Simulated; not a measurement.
**Time and memory for BaH₂**

```yaml
crystal:
  lattice:
    - [6.792, 0.0, 0.0]
    - [0.0, 4.168, 0.0]
    - [0.0, 0.0, 7.858]
  atoms:
    - { symbol: Ba, position: [0.26029, 0.25, 0.88863] }
    - { symbol: Ba, position: [0.23971, 0.75, 0.38863] }
    - { symbol: Ba, position: [0.76029, 0.25, 0.61137] }
    - { symbol: Ba, position: [0.73971, 0.75, 0.11137] }
    - { symbol: H, position: [0.043, 0.25, 0.174] }
    - { symbol: H, position: [0.457, 0.75, 0.674] }
    - { symbol: H, position: [0.543, 0.25, 0.326] }
    - { symbol: H, position: [0.957, 0.75, 0.826] }
    - { symbol: H, position: [0.646, 0.25, 0.9135] }
    - { symbol: H, position: [0.854, 0.75, 0.4135] }
    - { symbol: H, position: [0.146, 0.25, 0.5865] }
    - { symbol: H, position: [0.354, 0.75, 0.0865] }
kpoints:
  mp_grid: { grid: [4, 7, 4] }
scf:
  occupations: { method: fermi_dirac, width: 0.02 }
hamiltonian:
  xc: pbe
  pseudopotentials: { kind: paw, frozen_core: stored }
output:
  forces: true
  stress: true
  populations: true
  efg: { quadrupole_moments_barn: { Ba: 0.236, H: 0.00285783 } }
  write_density: true
  write_potential: true
  elf: true
  volumetric_format: npy
relax:
  f_tol: 0.02
  max_steps: 60
```

```sh
dft run input.yaml --threads 1 --pin off --max-ram 3072MiB --backend cpu --events-out ev --progress --plain --runs-dir out
```

It runs on 1 thread of AMD EPYC 9R14 (Zen 4) (x86_64; 16 cores open to the job, memory cap 3.0 GiB, no GPU), a shared host with a load of 0.3 a core.

Task: How much time and memory should be set aside?

Result: About 37 s of wall time (37 s of CPU time) and 0.61 GiB. The run holds 48 valence electrons in 36 bands, about 4329 plane waves a k-point and 36 irreducible k-points, and took 26 SCF iterations, over 5 ionic steps. Times on a shared host vary by tens of per cent.
